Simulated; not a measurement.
**Where the states of NaTl lie**

```
CELL_PARAMETERS angstrom
0.00000 3.73530 3.73530
3.73530 0.00000 3.73530
3.73530 3.73530 0.00000
ATOMIC_POSITIONS crystal
Na 0.50000 0.50000 0.50000
Na 0.75000 0.75000 0.75000
Tl 0.00000 0.00000 0.00000
Tl 0.25000 0.25000 0.25000
```

The cell is a measured one (Crystallography Open Database entry 1541020); the temperature and pressure of the measurement aren't taken into account, and nothing was relaxed.

No spin–orbit coupling, which matters for the heavy atoms here.

These are results of DFT, PBE, all-electron LAPW, scalar-relativistic, not measurements.

The runs use a Γ-centred 10×10×10 k mesh, Fermi–Dirac smearing of 0.05 eV, basis error target 1 meV/atom, no spin polarisation.

States per eV and cell, averaged over 0.4 eV, from -5.8 to 4.0 eV, with energies (bin centres) from the Fermi level; empty bins are left out. 

```tsv
E (eV)	total
-5.7	1.48
-5.3	0.90
-4.9	0.58
-4.5	0.39
-4.1	0.27
-3.7	0.18
-3.3	0.10
-2.9	0.02
-2.5	1.73
-2.1	1.45
-1.7	1.76
-1.3	1.69
-0.9	1.40
-0.5	1.18
-0.1	0.95
0.3	2.08
0.7	2.54
1.1	1.09
1.5	1.06
1.9	1.93
2.3	1.53
2.7	1.64
3.1	2.55
3.5	1.86
3.9	2.56
```

Timing: the run behind this (4 atoms in its input) took 1.7 min on one thread (processor not recorded). Launch command: `dft run input.yaml --threads 1 --pin off --max-ram 3072MiB --backend cpu --events-out ev --progress --plain --runs-dir out`. The program was a development build.
